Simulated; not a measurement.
**Ti2Be17 — quadrupolar parameters**

The cell is a Materials Project structure (computed, not necessarily an observed phase).

Space group P6_3/mmc (No. 194); a = 7.3438, c = 7.1700 Å, γ = 120.00°.

```csv
site,Wyckoff,site symmetry,x,y,z
Ti1,2b,-6m2,0.0000,0.0000,0.2500
Ti3,2d,-6m2,0.3333,0.6667,0.7500
Be5,4f,3m.,0.3333,0.6667,0.3979
Be9,6g,.2/m.,0.5000,0.5000,0.5000
Be15,12j,m..,0.3306,0.3696,0.2500
Be27,12k,.m.,0.1643,0.8357,0.5151
```

One atom of each set is listed.

All values are calculated (DFT, PBE, plane waves and PAW, scalar-relativistic, 420 eV cutoff, Γ-centred 5×5×5 k-points, Fermi–Dirac smearing 0.05 eV), not measured.

Conventions: |V_zz| ≥ |V_yy| ≥ |V_xx|, η = (V_xx − V_yy)/V_zz, C_Q = eQV_zz/h.

⁴⁷Ti: I = 5/2, Q = 302.0 mb; ⁹Be: I = 3/2, Q = 52.88 mb. Q values from Pyykkö, Mol. Phys. 116, 1328 (2018).

**Question.** Which values are expected at the nuclei?

**Answer.** 

```csv
site,atoms,first shell,V_zz (10²¹ V/m²),η,C_Q (MHz)
Ti1,2,18 Be at 2.58–2.82 Å,1.45,0.00,10.6
Ti3,2,20 Be at 2.52–2.78 Å,-1.41,0.00,-10.3
Be5,4,"13 Be at 2.12–2.42 Å, 1 Ti at 2.52 Å",-0.20,0.00,-0.258
Be9,6,10 Be at 2.12–2.24 Å,0.100,0.53,0.128
Be15,12,"10 Be at 2.12–2.42 Å, 2 Ti at 2.58–2.61 Å",0.28,0.75,0.360
Be27,12,9 Be at 2.10–2.31 Å,0.11,0.76,0.145
```

An axis of threefold or higher order runs through Ti1, Ti3 and Be5, so V_zz lies along it and η is zero.

The run finds no gap above 0.1 eV (a metal, or nearly one), so the gradients can move by 10 % or more with the k-mesh.

The run took 71 s of wall time (71 s of CPU time) and 0.82 GiB at its peak, on 1 thread of Arm Neoverse V1 (aarch64; 8 cores open to the job, memory cap 2.5 GiB, no GPU), a shared host with a load of 1.9 a core.
